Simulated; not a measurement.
Crystal: BW.

```
W B
1.0
     1.58091   -4.24112    0.00000
     1.58091    4.24112    0.00000
     0.00000    0.00000    3.09513
W B
2 2
Direct
  0.14461 0.85539 0.25000
  0.85539 0.14461 0.75000
  0.43898 0.56102 0.25000
  0.56102 0.43898 0.75000
```

The cell comes from a database or a generator and needn't be the stable form of this composition.

* Program: an electronic-structure code
* Task: relaxation of cell and atoms
* Functional: PBEsol
* Dispersion: D4
* Potentials or basis: built-in PAW
* Cutoff: 420 eV (not typed: the program's choice for these potentials)
* k mesh: 9 × 9 × 9
* Occupations: fermi-dirac, width 0.05 eV
* Spin: no spin polarisation

At the start: volume 10.38 Å³/atom.

Where does the relaxation end?

It ends after 5 steps and the volume is 10.13 Å³/atom (-2.4 %); space group Cmcm (No. 63, to 0.05 Å).

Step by step:
```csv
step,energy change (eV),largest force (eV/Å),volume (Å³)
1,0.0000,0.0477,41.50
2,-0.0274,0.0169,40.57
3,-0.0276,0.0132,40.52
4,-0.0277,0.0049,40.52
5,-0.0268,0.0046,40.52
```

Final structure:
```
W B
1.0
     1.56787   -4.20693    0.00000
     1.56787    4.20693    0.00000
     0.00000    0.00000    3.07169
W B
2 2
Cartesian
  1.5679 2.9888 0.7679
  1.5679 -2.9888 2.3038
  1.5679 0.5183 0.7679
  1.5679 -0.5183 2.3038
```

Caveat: the plane-wave basis is chosen anew once the cell has moved, so the energies of steps on either side of that aren't comparable; pairwise dispersion overbinds metals, which lowers pressure and volume; the PAW data sets come from PBE, with cores solved anew for the run's functional, which leaves a small shift of forces and pressure.

A run of the PBEsol+D4 cell relaxation behind this (4 atoms in its input) took 29 s of wall time on one thread of Intel Xeon at 2.3 GHz, with a peak memory of 0.43 GiB. Command: `dft run input.yaml --threads 1 --pin off --max-ram 3584MiB --backend cpu --events-out ev --progress --plain --runs-dir out`. The host was shared, so the time is rough. The program was a development build.
